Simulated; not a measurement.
Clean, relaxed (001) surface of NbAs$_{2}$, space group C2/m (No. 12) (top face towards +c; atoms held fixed, by place in the list: 1, 2, 3, 4, 5, 6):

```xyz
12
Lattice="3.4107 0.0000 0.0000 -1.7054 4.7174 0.0000 0.0000 0.0000 30.3182" Properties=species:S:1:pos:R:3 pbc="T T T"
As    0.0625    2.6384    8.5000
Nb    1.7679    1.8002   10.3895
As    1.7679    4.4872   10.9998
As    0.0625    2.3848   12.4638
Nb    1.7679    0.3543   13.0741
As    1.7679    4.2335   14.9636
As    1.7674    1.7782   15.3667
Nb    0.0635    0.9278   17.2468
As    0.0636    3.6206   17.8626
As    1.7671    1.4613   19.3939
Nb    1.7672    4.1357   19.9358
As    0.0606    2.5697   21.3315
```

The calculation used DFT PBE, scalar-relativistic, plane waves, PAW. Settings: cutoff 420 eV, Γ-centred mesh 9×6×1 on the computed 12-atom cell, Gaussian smearing of 0.10 eV; no spin polarisation. The cell repeats along c with a dipole correction in the vacuum.

CH is adsorbed on the top face, one adsorbate per 16.1 Å², and relaxed from 2 starting sites (fractions of a and b). E_ads counts from the clean slab and the free adsorbate (spin-polarised where it has unpaired electrons); negative means bound. Heights count from the highest slab atom after relaxation. Δφ is the top face's. Δp counts per cell along +c. Bonded neighbours lie within 1.25 times the sum of covalent radii (1.35 for H) and, on that scale, within 12 % of the closest. With the adsorbate the cell is lengthened along c to keep the vacuum.

```json
{"start": "top (As) at (0.29, 0.54)", "ends at": "(0.00, 0.26), 2 bonded neighbours (As and Nb), largest slab move 0.6 Å", "E_ads (eV)": "-5.13", "height (Å)": "-0.51", "shortest contact": "C–As 1.95 Å", "Δφ (eV)": "+0.11", "Δp (e·Å)": "-0.009", "whole?": "yes"}
{"start": "hollow (As-As-As) at (0.62, 0.21)", "ends at": "(0.58, 0.12), 4 bonded neighbours (As and Nb), largest slab move 1.0 Å", "E_ads (eV)": "-5.91", "height (Å)": "-0.67", "shortest contact": "C–As 1.95 Å", "Δφ (eV)": "-0.37", "Δp (e·Å)": "+0.034", "whole?": "yes"}
```

Among the sites tried, the lowest end comes from the hollow (As-As-As) at (0.62, 0.21) start; other sites may lie lower.

Each end is the local minimum or symmetric point that its start leads to.

Wall-clock times, where recorded: PBE cell relaxation (6 atoms), 90 s on 2 threads; PBE relaxation (4 runs, 2 to 14 atoms), 74 s to 28 min each on 1 to 4 threads. They ran on various Arm Neoverse and Intel Xeon processors (where recorded). Launch command of the longest: `dft run input.yaml --threads 4 --pin off --max-ram 10240MiB --backend cpu --events-out ev --progress --plain --runs-dir out`. This isn't a like-for-like benchmark. Some hosts were shared, and the program was a development build.
